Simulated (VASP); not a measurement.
SrHfO3:

```xyz
10
Lattice="-2.8640 2.8640 4.1329 2.8640 -2.8640 4.1329 2.8640 2.8640 -4.1329" Properties=species:S:1:pos:R:3 pbc="T T T"
Hf    0.0000    0.0000    0.0000
Hf    0.0000    0.0000    4.1329
Sr    0.0000    2.8640    2.0665
Sr    2.8640    0.0000    2.0665
O     0.0000    0.0000    2.0665
O     0.0000    0.0000    6.1994
O     1.7275   -1.1365    4.1329
O     1.1365    1.7275    4.1329
O     1.7275    1.1365    0.0000
O     1.1365    4.0005    0.0000
```

The cell comes from a database or a generator and needn't be the stable form of this composition.

| Property | Result |
| --- | --- |
| Program | VASP 6.6.1 |
| Task | single point |
| Functional | PBE |
| Potentials or basis | VASP PAW PBE potentials, release 64 (Hf_pv, Sr_sv, O) |
| Cutoff | 520 eV |
| k mesh | 7 × 7 × 7 |
| Occupations | fermi-dirac, width 0.05 eV |
| Spin | no spin polarisation |

On this cell: pressure 4.4 GPa; largest force 0.092 eV/Å; band gap on the k mesh 4.13 eV, indirect (least direct gap 4.18 eV).

The same run follows on a disturbed copy (atoms moved at random, drawn with an rms of 0.05 Å):

```xyz
10
Lattice="-2.8640 2.8640 4.1329 2.8640 -2.8640 4.1329 2.8640 2.8640 -4.1329" Properties=species:S:1:pos:R:3 pbc="T T T"
Hf   -0.0050   -0.0620    0.0188
Hf   -0.0284   -0.0120    4.1258
Sr    0.0110    2.8425    1.9972
Sr    2.9070   -0.0124    2.0637
O     0.0113   -0.0007    2.0045
O    -0.0439   -0.0068    6.2203
O     1.7208   -1.1779    4.1415
O     1.1657    1.7080    4.1200
O     1.7239    1.1405    0.0110
O     1.1520    3.9735    0.0017
```

Task: What changes?

Result: The energy moves by +15.8 meV/atom; pressure 5.2 GPa; largest force 1.718 eV/Å; band gap on the k mesh 4.06 eV, indirect (least direct gap 4.08 eV).

Forces on the atoms (eV/Å):
```
Hf   0.138  1.140 -1.020
Hf   1.023 -0.578  0.153
Sr   0.012 -0.108  0.368
Sr  -0.267 -0.088 -0.055
O   -0.089 -0.081  1.713
O    0.231  0.014 -0.823
O   -0.216  0.423 -0.023
O   -0.700 -0.516  0.092
O    0.051 -0.181 -0.221
O   -0.183 -0.026 -0.183
```

Stress tensor (GPa, compression positive):
```
5.48 0.19 0.06
0.19 5.06 0.14
0.06 0.14 5.03
```

Caveats: spin-orbit coupling is left out, which moves the levels of the heavy elements; an odd mesh through Γ misses points on the zone boundary, where band edges often lie.

Time and hardware: of two timed runs behind this (PBE single point; inputs of 10 atoms), the shorter took 4.9 min of wall time and the longer 23 min, on one MPI rank of Intel Xeon Platinum 8488C (Sapphire Rapids). Launch command: `mpirun -np 1 vasp_std > vasp.out`. The hosts were shared with other jobs.
